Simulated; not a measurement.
input.yaml

```yaml
crystal:
  lattice:
    - [4.5253, 0.0, 0.0]
    - [-2.26265, 3.9190247597, 0.0]
    - [0.0, 0.0, 4.7214]
  atoms:
    - { symbol: Sr, position: [0.0, 0.0, 0.0] }
    - { symbol: Al, position: [0.3333333333, 0.6666666667, 0.4589] }
    - { symbol: Al, position: [0.6666666667, 0.3333333333, 0.5411] }
    - { symbol: H, position: [0.3333333333, 0.6666666667, 0.0976] }
    - { symbol: H, position: [0.6666666667, 0.3333333333, 0.9024] }
basis:
  ecutwfc: 420
kpoints:
  mp_grid: { grid: [12, 12, 6] }
hamiltonian:
  xc: pbe
scf:
  occupations: { method: gaussian, width: 0.1 }
output:
  forces: true
  stress: true
  eigenvalues: true
  write_density: true
  write_potential: true
  elf: true
  volumetric_format: npy
relax:
  adjacent_minimum: "off"
  f_tol: 0.02
  max_steps: 70
  cell: { stress_tol: 0.1 }
```

Launched with
```bash
dft run input.yaml --threads 2 --pin off --max-ram 5120MiB --backend cpu --events-out ev --progress --plain --runs-dir out
```

All numbers below come from an electronic-structure code, DFT PBE, scalar-relativistic, plane waves, PAW.

Part of what the program printed, abridged (iterations and final results):

```
SCF iter   1: F=—  HF=-4652.476528 eV  |F-HF|=—  |Δ(HF+E_count)|=         —  Δρ=1.55e-3  dr2=3.87e-3  ethr=1.77e-3  ⟨swp⟩=7.6  Hψ=10797  notcnv=0
SCF iter   2: F=—  HF=-4652.477068 eV  |F-HF|=—  |Δ(HF+E_count)|=   5.41e-4  Δρ=1.06e-3  dr2=1.90e-3  ethr=2.15e-5  ⟨swp⟩=2.1  Hψ=2794  notcnv=0  defer=9
SCF iter   3: F=—  HF=-4652.476825 eV  |F-HF|=—  |Δ(HF+E_count)|=   2.43e-4  Δρ=2.87e-4  dr2=1.61e-4  ethr=1.06e-5  ⟨swp⟩=2.2  Hψ=1789  notcnv=0  defer=9
SCF iter   4: F=—  HF=-4652.476796 eV  |F-HF|=—  |Δ(HF+E_count)|=   2.92e-5  Δρ=1.67e-4  dr2=3.73e-5  ethr=8.95e-7  ⟨swp⟩=2.1  Hψ=1843  notcnv=0  defer=9
SCF iter   5: F=—  HF=-4652.476864 eV  |F-HF|=—  |Δ(HF+E_count)|=   6.81e-5  Δρ=2.08e-5  dr2=3.87e-7  ethr=2.07e-7  ⟨swp⟩=2.0  Hψ=1742  notcnv=0  defer=9
SCF iter   6: F=-4652.476864 eV  HF=-4652.476864 eV  |F-HF|=2.80e-9  |Δ(HF+E_count)|=   8.16e-8  Δρ=5.61e-6  dr2=1.50e-8  ethr=5.56e-10  ⟨swp⟩=14.4  Hψ=12819  notcnv=0
SCF 1 converged in 6 iterations: F = -4652.476864 eV  dr2 = 1.50e-8
relax step   1: F+E_penalty+E_count = -4652.47686437 eV  Δ(F+E_penalty+E_count) = +0.000e0 eV  max|allowed force component| = 1.301e-1 eV/Å  Δτ_max = 0.0000 Å  P = +0.312 GPa  Ω = 83.733 Å³  (6 SCF iters, dr2 threshold 1.00e-7 eV, accepted)
Crystal: 5 atoms, lattice volume = 84.181 Å³
Basis set: ecut = 420 eV, 1641 PW (Γ), exchange–correlation on 64×64×64 points (8 copies of the dense FFT grid, shifted against one another)
Initial density: handed on by an earlier stage of this run
Initial wavefunctions: those handed on with the density
SCF iter   1: F=—  HF=-4652.476595 eV  |F-HF|=—  |Δ(HF+E_count)|=         —  Δρ=1.41e-3  dr2=1.37e-3  ethr=7.49e-6  ⟨swp⟩=2.3  Hψ=10392  notcnv=0
SCF iter   2: F=—  HF=-4652.476405 eV  |F-HF|=—  |Δ(HF+E_count)|=   1.90e-4  Δρ=7.81e-4  dr2=4.69e-4  ethr=7.49e-6  ⟨swp⟩=1.0  Hψ=1400  notcnv=0
SCF iter   3: F=—  HF=-4652.476226 eV  |F-HF|=—  |Δ(HF+E_count)|=   1.79e-4  Δρ=7.91e-5  dr2=8.92e-6  ethr=2.61e-6  ⟨swp⟩=2.4  Hψ=1755  notcnv=0
SCF iter   4: F=—  HF=-4652.476223 eV  |F-HF|=—  |Δ(HF+E_count)|=   2.52e-6  Δρ=2.05e-5  dr2=8.69e-7  ethr=4.95e-8  ⟨swp⟩=2.2  Hψ=1849  notcnv=0
SCF iter   5: F=-4652.476223 eV  HF=-4652.476223 eV  |F-HF|=1.98e-8  |Δ(HF+E_count)|=   2.39e-7  Δρ=5.85e-6  dr2=5.78e-8  ethr=2.78e-9  ⟨swp⟩=11.6  Hψ=11414  notcnv=0
SCF 2 converged in 5 iterations: F = -4652.476223 eV  dr2 = 5.78e-8
relax step   2: F+E_penalty+E_count = -4652.47622291 eV  Δ(F+E_penalty+E_count) = +6.415e-4 eV  max|allowed force component| = 6.801e-2 eV/Å  Δτ_max = 0.0291 Å  P = -0.043 GPa  Ω = 84.181 Å³  energy of the carried Pulay correction = -2.069e-4 eV  (5 SCF iters, dr2 threshold 5.00e-7 eV, rejected (line search))
Crystal: 5 atoms, lattice volume = 83.965 Å³
SCF iter   1: F=—  HF=-4652.478992 eV  |F-HF|=—  |Δ(HF+E_count)|=         —  Δρ=1.97e-3  dr2=2.96e-3  ethr=1.56e-5  ⟨swp⟩=1.1  Hψ=9372  notcnv=0
SCF iter   2: F=—  HF=-4652.478382 eV  |F-HF|=—  |Δ(HF+E_count)|=   6.10e-4  Δρ=1.06e-3  dr2=8.80e-4  ethr=1.56e-5  ⟨swp⟩=1.0  Hψ=1400  notcnv=0
SCF iter   3: F=—  HF=-4652.478138 eV  |F-HF|=—  |Δ(HF+E_count)|=   2.44e-4  Δρ=6.93e-5  dr2=5.70e-6  ethr=4.89e-6  ⟨swp⟩=2.0  Hψ=1758  notcnv=0
SCF iter   4: F=—  HF=-4652.478170 eV  |F-HF|=—  |Δ(HF+E_count)|=   3.17e-5  Δρ=2.28e-5  dr2=4.96e-7  ethr=3.16e-8  ⟨swp⟩=2.0  Hψ=1900  notcnv=0
SCF iter   5: F=—  HF=-4652.478171 eV  |F-HF|=—  |Δ(HF+E_count)|=   1.30e-6  Δρ=2.98e-6  dr2=1.81e-8  ethr=2.75e-9  ⟨swp⟩=2.2  Hψ=1960  notcnv=0
SCF iter   6: F=—  HF=-4652.478171 eV  |F-HF|=—  |Δ(HF+E_count)|=   3.44e-9  Δρ=9.07e-7  dr2=1.36e-9  ethr=1.01e-10  ⟨swp⟩=2.1  Hψ=1987  notcnv=0
SCF iter   7: F=-4652.478171 eV  HF=-4652.478171 eV  |F-HF|=1.64e-11  |Δ(HF+E_count)|=  1.16e-10  Δρ=2.01e-7  dr2=7.20e-11  ethr=1.11e-12  ⟨swp⟩=7.3  Hψ=6944  notcnv=0
SCF 3 converged in 7 iterations: F = -4652.478171 eV  dr2 = 7.20e-11
relax step   3: F+E_penalty+E_count = -4652.47817097 eV  Δ(F+E_penalty+E_count) = -1.307e-3 eV  max|allowed force component| = 6.449e-2 eV/Å  Δτ_max = 0.0135 Å  P = -0.150 GPa  Ω = 83.965 Å³  energy of the carried Pulay correction = -1.073e-4 eV  (7 SCF iters, accepted)
Crystal: 5 atoms, lattice volume = 83.731 Å³
SCF iter   1: F=—  HF=-4652.478910 eV  |F-HF|=—  |Δ(HF+E_count)|=         —  Δρ=7.73e-4  dr2=4.83e-4  ethr=2.59e-6  ⟨swp⟩=1.9  Hψ=9372  notcnv=0
SCF iter   2: F=—  HF=-4652.478812 eV  |F-HF|=—  |Δ(HF+E_count)|=   9.76e-5  Δρ=4.45e-4  dr2=1.76e-4  ethr=2.59e-6  ⟨swp⟩=1.0  Hψ=1400  notcnv=0
SCF iter   3: F=—  HF=-4652.478766 eV  |F-HF|=—  |Δ(HF+E_count)|=   4.64e-5  Δρ=4.03e-5  dr2=1.17e-6  ethr=9.79e-7  ⟨swp⟩=2.0  Hψ=1764  notcnv=0
SCF iter   4: F=-4652.478767 eV  HF=-4652.478767 eV  |F-HF|=3.04e-8  |Δ(HF+E_count)|=   5.29e-7  Δρ=1.09e-5  dr2=1.62e-7  ethr=2.60e-9  ⟨swp⟩=12.1  Hψ=12108  notcnv=0
SCF 4 converged in 4 iterations: F = -4652.478767 eV  dr2 = 1.62e-7
relax step   4: F+E_penalty+E_count = -4652.47876656 eV  Δ(F+E_penalty+E_count) = -5.956e-4 eV  max|allowed force component| = 1.721e-2 eV/Å  Δτ_max = 0.0111 Å  P = +0.114 GPa  Ω = 83.731 Å³  energy of the carried Pulay correction = +7.381e-7 eV  (4 SCF iters, dr2 threshold 4.68e-7 eV, accepted)
Crystal: 5 atoms, lattice volume = 83.911 Å³
SCF iter   1: F=—  HF=-4652.478794 eV  |F-HF|=—  |Δ(HF+E_count)|=         —  Δρ=1.16e-4  dr2=1.30e-5  ethr=7.33e-8  ⟨swp⟩=2.3  Hψ=9975  notcnv=0
SCF iter   2: F=—  HF=-4652.478814 eV  |F-HF|=—  |Δ(HF+E_count)|=   1.96e-5  Δρ=7.17e-5  dr2=5.45e-6  ethr=7.23e-8  ⟨swp⟩=1.0  Hψ=1400  notcnv=0
SCF iter   3: F=—  HF=-4652.478812 eV  |F-HF|=—  |Δ(HF+E_count)|=   1.84e-6  Δρ=9.19e-6  dr2=9.01e-8  ethr=3.03e-8  ⟨swp⟩=2.0  Hψ=1857  notcnv=0
SCF iter   4: F=-4652.478812 eV  HF=-4652.478812 eV  |F-HF|=5.96e-9  |Δ(HF+E_count)|=   6.09e-9  Δρ=3.20e-6  dr2=1.81e-8  ethr=3.04e-10  ⟨swp⟩=9.3  Hψ=8779  notcnv=0
SCF 5 converged in 4 iterations: F = -4652.478812 eV  dr2 = 1.81e-8
relax step   5: F+E_penalty+E_count = -4652.47881205 eV  Δ(F+E_penalty+E_count) = -4.549e-5 eV  max|allowed force component| = 2.603e-3 eV/Å  Δτ_max = 0.0026 Å  P = +0.004 GPa  Ω = 83.911 Å³  energy of the carried Pulay correction = -8.243e-5 eV  (4 SCF iters, dr2 threshold 5.48e-8 eV, accepted)
Initial wavefunctions: pseudopotential atomic-orbital guess (no wavefunctions were taken with the density)
SCF iter   1: F=—  HF=-4652.478837 eV  |F-HF|=—  |Δ(HF+E_count)|=         —  Δρ=5.99e-5  dr2=1.16e-7  ethr=7.07e-7  ⟨swp⟩=3.5  Hψ=14908  notcnv=0
SCF iter   2: F=—  HF=-4652.478879 eV  |F-HF|=—  |Δ(HF+E_count)|=   4.20e-5  Δρ=3.02e-5  dr2=2.82e-8  ethr=6.42e-10  ⟨swp⟩=3.1  Hψ=2685  notcnv=0
SCF iter   3: F=—  HF=-4652.478885 eV  |F-HF|=—  |Δ(HF+E_count)|=   6.69e-6  Δρ=8.85e-6  dr2=5.13e-9  ethr=1.56e-10  ⟨swp⟩=2.0  Hψ=1879  notcnv=0
SCF iter   4: F=—  HF=-4652.478886 eV  |F-HF|=—  |Δ(HF+E_count)|=   6.10e-7  Δρ=7.67e-7  dr2=5.69e-10  ethr=2.85e-11  ⟨swp⟩=2.5  Hψ=1948  notcnv=0
SCF iter   5: F=-4652.478886 eV  HF=-4652.478886 eV  |F-HF|=1.82e-12  |Δ(HF+E_count)|=   2.74e-9  Δρ=9.46e-8  dr2=1.18e-11  ethr=1.11e-12  ⟨swp⟩=8.2  Hψ=8322  notcnv=0
SCF 6 converged in 5 iterations: F = -4652.478886 eV  dr2 = 1.18e-11
SCF converged after 5 iterations
Free energy (F): -4652.478886 eV
Harris-Foulkes:  -4652.478886 eV  (|F-HF|=1.82e-12)
Internal energy: -4652.477553 eV  (E = F + TS)
E sigma→0 (E₀):  -4652.478219 eV
Entropy (-TS):   -0.001333 eV (-0.267 meV/atom)
Fermi energy:    6.386369 eV
--- Per-component energies (eV) ---
  E_band       = -102.815512
  E_kinetic    = 315.627486
  E_local      = -730.740973  (includes V_loc(G=0)·N_el)
  E_nonlocal   = 225.775816
  E_hartree    = 188.927355
  E_xc         = -269.716947
  E_vxc        = -241.814175  (∫ρ·V_xc dr)
  E_paw        = -3630.747251  (= ΣΔE_a)
  E_vpaw       = -49.516030  (= ΣTr[D̂ρ^β])
  E_aug_tail   = -0.002364  (compensation charges beyond the density's cutoff)
  E_ewald      = -751.600675
  E_smearing   = -0.001333  (= −TS)
--- Forces (eV/Å), atoms counted from 1 ---
  atom   1  Sr     0.00000000     0.00000000     0.00000000
  atom   2  Al     0.00000000     0.00000000    -0.00262134
  atom   3  Al     0.00000000     0.00000000     0.00262134
  atom   4  H      0.00000000     0.00000000     0.00114291
  atom   5  H      0.00000000     0.00000000    -0.00114291
--- Stress (GPa, compression-positive) ---
        0.017355       0.000000       0.000000
        0.000000       0.017355       0.000000
        0.000000       0.000000      -0.019833
  P = ⅓ Tr σ = 0.0050 GPa (0.050 kbar)
--- Band table (eV; the first three rows and the last of 100) ---
  k-point 0: bands = ["-29.3263", "-11.3614", "-11.3130", "-11.3130", "-2.3387", "2.1693", "3.0785", "5.8484", "5.8484", "6.7552", "9.0931", "9.0931", "10.2027", "10.2027"]
  k-point 1: bands = ["-29.3259", "-11.3771", "-11.3118", "-11.3118", "-2.1486", "1.4966", "3.4174", "5.9958", "5.9958", "7.1452", "8.4536", "8.4536", "9.9545", "10.0256"]
  k-point 2: bands = ["-29.3252", "-11.4080", "-11.3094", "-11.3094", "-1.6081", "0.3977", "3.7769", "6.4035", "6.4035", "7.8145", "7.8145", "7.8337", "8.8518", "8.8518"]
  k-point 99: bands = ["-29.3190", "-11.3962", "-11.3962", "-11.3899", "0.3880", "0.3880", "2.5099", "2.5099", "4.2144", "7.8625", "10.5104", "10.5104", "11.1240", "11.2963"]
--- Relaxed structure (5 steps of the walk, 4 accepted, 1 SCFs on fresh bases) ---
  F+E_penalty+E_count = -4652.47888594 eV   max|allowed force component| = 2.621e-3 eV/Å   (the final SCF, on the basis selected at the relaxed cell)
  cell:  # Å, volume = 83.9111 Å³
    - [4.53562548, 0.0, 0.0]
    - [-2.26781274, 3.92796688, 0.0]
    - [0.0, 0.0, 4.70992680]
  atoms:
    - { symbol: Sr, position: [0.0, 0.0, 0.0] }
    - { symbol: Al, position: [0.33333333, 0.66666666, 0.46169308] }
    - { symbol: Al, position: [0.66666666, 0.33333333, 0.53830691] }
    - { symbol: H, position: [0.33333333, 0.66666666, 0.09673864] }
    - { symbol: H, position: [0.66666666, 0.33333333, 0.90326135] }
```

The relaxation met its thresholds.

The run took 24 s on 2 threads of Arm Neoverse V2, with other jobs on the host, peak memory 0.42 GiB.